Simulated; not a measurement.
Runs of the program on Mg2Ge. The structure is cubic, space group Fm-3m (No. 225). The conventional cell has a = 6.378 Å, b = 6.378 Å, c = 6.378 Å, α = 90.00°, β = 90.00°, γ = 90.00°. Ge (site symmetry m-3m) is surrounded by 8 Mg at 2.76 Å. Mg (site symmetry -43m) is surrounded by 4 Ge at 2.76 Å.

```tsv
task	level	spin	cell	k mesh	cutoff (eV)	smearing	points for each segment of the path	gap on the mesh (eV)	pressure (GPa)	relaxed volume (Å³/atom)
band structure	r2SCAN	off	as given	7 × 7 × 7	500	fermi-dirac 0.05 eV	14	0.58	-0.3	-
band structure	revPBE	off	as given	7 × 7 × 7	420	fermi-dirac 0.05 eV	14	0.30	2.2	-
single point	PBE	off	as given	7 × 7 × 7	420	gaussian 0.015 eV	-	0.28	1.0	-
single point	PBE	off	as given	7 × 7 × 7	420	gaussian 0.013 eV	-	0.28	1.0	-
relaxation of cell and atoms	BLYP	off	relaxed	7 × 7 × 7	420	fermi-dirac 0.05 eV	-	(b)	0.0	22.58
band structure	r2SCAN	SOC, no magnetisation	as given	5 × 5 × 5	500	fermi-dirac 0.05 eV	14	(a)	-0.4	-
band structure	BLYP	off	as given	7 × 7 × 7	420	fermi-dirac 0.05 eV	14	0.58	(c)	-
single point	PBE	off	as given	7 × 7 × 7	420	gaussian 0.014 eV	-	0.28	1.0	-
single point	PBE	off	as given	7 × 7 × 7	420	gaussian 0.012 eV	-	0.28	1.0	-
relaxation of cell and atoms	revPBE	off	relaxed	7 × 7 × 7	420	fermi-dirac 0.05 eV	-	0.33	0.0	22.58
```

Alike in all rows: potentials or basis built-in PAW.

Q: Fill in the values left out.

A: (a) 0.64; (b) 0.54; (c) 2.1.

Caveats: the PAW data sets come from PBE, with cores solved anew for the run's functional, which leaves a small shift of forces and pressure (some runs); odd divisions of the mesh miss points on the zone boundary, where band edges often lie, so the gap on the mesh can be too wide (some runs); the k mesh misses the band edges, so the gap on the mesh is wider than the one along the path (some runs); the plane-wave basis is chosen anew once the cell has moved, so the energies of steps on either side of that aren't comparable (some runs).

A k mesh can miss the band edges, and rows without SOC leave out spin-orbit coupling on Ge.

Wall times with 3 atoms in the input: PBE single point (4 runs), 1 to 1.7 s each; revPBE cell relaxation, 4.8 s; BLYP cell relaxation, 4.9 s; BLYP band structure, 5.2 s; revPBE band structure, 7.2 s; r2SCAN band structure, 8.5 s; r2SCAN band structure with spin-orbit coupling, 75 s. They ran on one thread of Intel Xeon at 2.3 GHz. Launch command: `dft run input.yaml --threads 1 --pin off --max-ram 3584MiB --backend cpu --events-out ev --progress --plain --runs-dir out`. This isn't a like-for-like benchmark. The hosts were shared with other jobs. The program was a development build.
